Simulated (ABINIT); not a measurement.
# NdN (Fm-3m) in ABINIT: reference runs, part 2 of 2

ABINIT 10.8.3 (patched build).

### 3 Single point, PBE, collinear spin, ferromagnetic start

Contents of run.py:

```python
import json, os
import numpy as np
from ase.units import GPa
from ase.calculators.abinit import Abinit, AbinitProfile
from ase.io import read

atoms = read('NdN.xyz')
atoms.set_initial_magnetic_moments([3.0, 0.0])

profile = AbinitProfile(command='abinit', pp_paths=[os.path.abspath('pseudos')])
params = dict(
    pps='pawxml', xc='PBE',
    ecut=707.496,
    pawecutdg=1306.1465,
    kptopt=1,
    ngkpt=[9, 9, 9],
    nshiftk=1,
    shiftk=[0.0, 0.0, 0.0],
    ixc=11,
    nband=18,
    occopt=3,
    tsmear=0.05,
    nstep=100,
    tolvrs=1e-09,
    prtwf=0,
    prtden=0,
)

atoms.calc = Abinit(profile=profile, directory='run', **params)
energy = atoms.get_potential_energy()
forces = atoms.get_forces()
stress = atoms.get_stress()
print(f'energy {energy:.6f} eV')
print('forces (eV/A)')
print(np.round(forces, 5))
print('stress (GPa, Voigt, tension positive)', np.round(stress / GPa, 4))
json.dump(dict(energy=energy, forces=forces.tolist(), stress=stress.tolist(), cell=atoms.cell.tolist(), frac=atoms.get_scaled_positions(wrap=False).tolist()), open('results.json', 'w'))
```

Contents of NdN.xyz:

```xyz
2
Lattice="0.0000000000 2.5660000000 2.5660000000 2.5660000000 0.0000000000 2.5660000000 2.5660000000 2.5660000000 0.0000000000" Properties=species:S:1:pos:R:3 pbc="T T T"
Nd     2.5660000000      2.5660000000      2.5660000000
N      0.0000000000      0.0000000000      0.0000000000
```

Potentials or basis: JTH PAW PBE v2.0.

Launch:

```sh
$ python run.py
```

Log:

```text
energy -1846.649377 eV
forces (eV/A)
[[-0. -0. -0.]
 [-0. -0. -0.]]
stress (GPa, Voigt, tension positive) [2.1836 2.1836 2.1836 0.     0.     0.    ]
```

abinit.in:

```text
spinat
0.00000000000000 0.00000000000000 3.00000000000000
0.00000000000000 0.00000000000000 0.00000000000000
ecut 707.496 eV
ixc 11
kptopt 1
natom 2
nband 18
ngkpt
9 9 9
nshiftk 1
nsppol 2
nstep 100
occopt 3
pawecutdg 1306.1465 eV
prtden 0
prtwf 0
shiftk
0.0 0.0 0.0
tolvrs 1e-09
tsmear 0.05 eV
#Definition of the unit cell
acell
1.00000000000000 1.00000000000000 1.00000000000000 Angstrom
rprim
0.00000000000000 2.56600000000000 2.56600000000000
2.56600000000000 0.00000000000000 2.56600000000000
2.56600000000000 2.56600000000000 0.00000000000000
chkprim 0 # Allow non-primitive cells
#Definition of the atom types
ntypat 2
znucl 7 60
#Enumerate different atomic species
typat
 2 1
pseudos "./pseudos/N.GGA_PBE-JTH.xml,
./pseudos/Nd.GGA_PBE-JTH.xml"
#Definition of the atoms
xcart
4.84903723889756 4.84903723889756 4.84903723889756
0.00000000000000 0.00000000000000 0.00000000000000
chkexit 1 # abinit.exit file in the running directory terminates after the current SCF
```

abinit.abo:

```text
.Version 10.8.3 of ABINIT
 Symmetries : space group Fm -3 m (#225); Bravais cF (face-center cubic)
================================================================================
 Values of the parameters that define the memory need of the present run
     intxc =       0    ionmov =       0      iscf =      17    lmnmax =      32
     lnmax =       8     mgfft =      32  mpssoang =       4    mqgrid =    3001
     natom =       2  nloc_mem =       2    nspden =       2   nspinor =       1
    nsppol =       2      nsym =      48    n1xccc =       1    ntypat =       2
    occopt =       3   xclevel =       2
       mpw =        1455          nfft =       32768          nkpt =          35
 PAW method is used; the additional fine FFT grid is defined by:
   mgfftf=        45    nfftf =     91125
================================================================================
================================================================================

--------------------------------------------------------------------------------
------------- Echo of variables that govern the present computation ------------
--------------------------------------------------------------------------------
 -outvars: echo values of preprocessed input variables --------
            acell      1.8897261259E+00  1.8897261259E+00  1.8897261259E+00 Bohr
              amu      1.40067400E+01  1.44240000E+02
          chkexit           1
          chkprim           0
             ecut      2.59999984E+01 Hartree
              ixc          11
         kptrlatt        9    0    0      0    9    0      0    0    9
          kptrlen      6.17181681E+01
            natom           2
            nband          18
            ngfft          32      32      32
          ngfftdg          45      45      45
             nkpt          35
           nspden           2
           nsppol           2
            nstep         100
             nsym          48
           ntypat           2
           occopt           3
        pawecutdg      4.79999985E+01 Hartree
         pawxcdev           0
           prtden           0
            prtwf           0
            rprim      0.0000000000E+00  2.5660000000E+00  2.5660000000E+00
                       2.5660000000E+00  0.0000000000E+00  2.5660000000E+00
                       2.5660000000E+00  2.5660000000E+00  0.0000000000E+00
          spgroup         225
           spinat      0.0000000000E+00  0.0000000000E+00  3.0000000000E+00
                       0.0000000000E+00  0.0000000000E+00  0.0000000000E+00
           tolvrs      1.00000000E-09
           tsmear      1.83746611E-03 Hartree
            typat      2  1
           useylm           1
           xangst      2.5659999999E+00  2.5659999999E+00  2.5659999999E+00
[... 170 lines left out ...]
    1     -0.00000000000000    -0.00000000000000    -0.00000000000000
    2     -0.00000000000000    -0.00000000000000    -0.00000000000000
 frms,max,avg= 0.0000000E+00 0.0000000E+00   0.000E+00  0.000E+00  0.000E+00 e/A
 length scales=  1.889726125908  1.889726125908  1.889726125908 bohr
              =  1.000000000000  1.000000000000  1.000000000000 angstroms
 Fermi (or HOMO) energy (hartree) =   0.19814   Average Vxc (hartree)=  -0.40829
 Magnetization (Bohr magneton)=  2.98488592E+00
 Total spin up =  1.09924430E+01   Total spin down =  8.00755704E+00
 Eigenvalues (hartree) for nkpt=  35  k points, SPIN UP:
 kpt#   1, nband= 18, wtk=  0.00137, kpt=  0.0000  0.0000  0.0000 (reduced coord)
  -1.15955   -0.44430   -0.44430   -0.44430   -0.27291    0.14606    0.14606    0.14606
   0.19016    0.19016    0.19016    0.21343    0.25983    0.25983    0.25983    0.27986
   0.27986    0.27986
      occupation numbers for kpt#   1
   1.00000    1.00000    1.00000    1.00000    1.00000    1.00000    1.00000    1.00000
   0.98715    0.98715    0.98715    0.00024    0.00000    0.00000    0.00000    0.00000
   0.00000    0.00000
 prteigrs : prtvol=0 or 1, do not print more k-points.

 Eigenvalues (hartree) for nkpt=  35  k points, SPIN DOWN:
 kpt#   1, nband= 18, wtk=  0.00137, kpt=  0.0000  0.0000  0.0000 (reduced coord)
  -1.11035   -0.40548   -0.40548   -0.40548   -0.27768    0.15307    0.15307    0.15307
   0.24994    0.29735    0.29735    0.29735    0.30030    0.30030    0.30030    0.30144
   0.30144    0.30144
      occupation numbers for kpt#   1
   1.00000    1.00000    1.00000    1.00000    1.00000    1.00000    1.00000    1.00000
   0.00000    0.00000    0.00000    0.00000    0.00000    0.00000    0.00000    0.00000
   0.00000    0.00000
 prteigrs : prtvol=0 or 1, do not print more k-points.

--- !EnergyTerms
iteration_state     : {dtset: 1, }
comment             : Components of total free energy in Hartree
kinetic             :  1.72599548363567E+01
hartree             :  1.07561250509907E+01
xc                  : -8.86352429642526E+00
Ewald energy        : -6.01055975020277E+01
psp_core            :  5.67186474327431E+00
local_psp           : -3.16311460071778E+01
PAW spherical_terms : -9.50308583734440E-01
internal            : -6.78626317587433E+01
'-kT*entropy'       : -4.81150632698160E-04
total_energy        : -6.78631129093760E+01
total_energy_eV     : -1.84664937723165E+03
...

--- !EnergyTermsDC
iteration_state     : {dtset: 1, }
comment             : '"Double-counting" decomposition of free energy'
band_energy         : -4.16167612348722E+00
Ewald energy        : -6.01055975020277E+01
psp_core            :  5.67186474327431E+00
xc_dc               : -8.41591879388184E+00
PAW spherical_terms : -8.51303143704495E-01
internal            : -6.78626308198269E+01
'-kT*entropy'       : -4.81150632698160E-04
total_energy_dc     : -6.78631119704596E+01
total_energy_dc_eV  : -1.84664935168243E+03
...

--- !EnergyTermsWithPAWCore
iteration_state     : {dtset: 1, }
comment             : 'Components of total free energy, including PAW core contributions'
Total energy        : -9.67906530682936E+03
Total energy DC     : -9.67906530589045E+03
Total energy (eV)   : -2.63380784564208E+05
Total energy DC (eV): -2.63380784538659E+05
...

 Cartesian components of stress tensor (hartree/bohr^3)
  sigma(1 1)=  7.42178679E-05  sigma(3 2)=  0.00000000E+00
  sigma(2 2)=  7.42178679E-05  sigma(3 1)=  0.00000000E+00
  sigma(3 3)=  7.42178679E-05  sigma(2 1)=  0.00000000E+00

-Cartesian components of stress tensor (GPa)         [Pressure= -2.1836E+00 GPa]
- sigma(1 1)=  2.18356506E+00  sigma(3 2)=  0.00000000E+00
- sigma(2 2)=  2.18356506E+00  sigma(3 1)=  0.00000000E+00
- sigma(3 3)=  2.18356506E+00  sigma(2 1)=  0.00000000E+00

== END DATASET(S) ==============================================================
================================================================================

 -outvars: echo values of variables after computation  --------
            acell      1.8897261259E+00  1.8897261259E+00  1.8897261259E+00 Bohr
           etotal     -6.7863111970E+01
            fcart     -0.0000000000E+00 -0.0000000000E+00 -0.0000000000E+00
                      -0.0000000000E+00 -0.0000000000E+00 -0.0000000000E+00
            rprim      0.0000000000E+00  2.5660000000E+00  2.5660000000E+00
                       2.5660000000E+00  0.0000000000E+00  2.5660000000E+00
                       2.5660000000E+00  2.5660000000E+00  0.0000000000E+00
           strten      7.4217867870E-05  7.4217867870E-05  7.4217867870E-05
                       0.0000000000E+00  0.0000000000E+00  0.0000000000E+00
           xangst      2.5659999999E+00  2.5659999999E+00  2.5659999999E+00
                      -9.6208698397E-11 -9.6208698397E-11 -9.6208698397E-11
             xred      4.9999999998E-01  4.9999999998E-01  4.9999999998E-01
                      -1.8746823538E-11 -1.8746823538E-11 -1.8746823538E-11
 Calculation completed.
```

It took 2.4 min on 1 thread of Arm Neoverse V1, shared host; peak memory 0.21 GiB.

Results:

```yaml
Free_energy: -1846.6494 eV
Pressure: -2.2 GPa
Band_gap_on_the_k_mesh: none (metal or under the smearing width)
Net_moment: 2.98 μB per cell
Site_moments: Nd +2.99; N -0.09 μB
Valence_electrons_inside_the_program's_atomic_spheres: Nd 11.25; N 2.47
```

Caveat: the magnetic or orbital state may not be the lowest; spin-orbit coupling is left out, which moves the levels of the heavy elements; without U or exact exchange the f levels are misplaced, which can close gaps and shift moments and volumes.
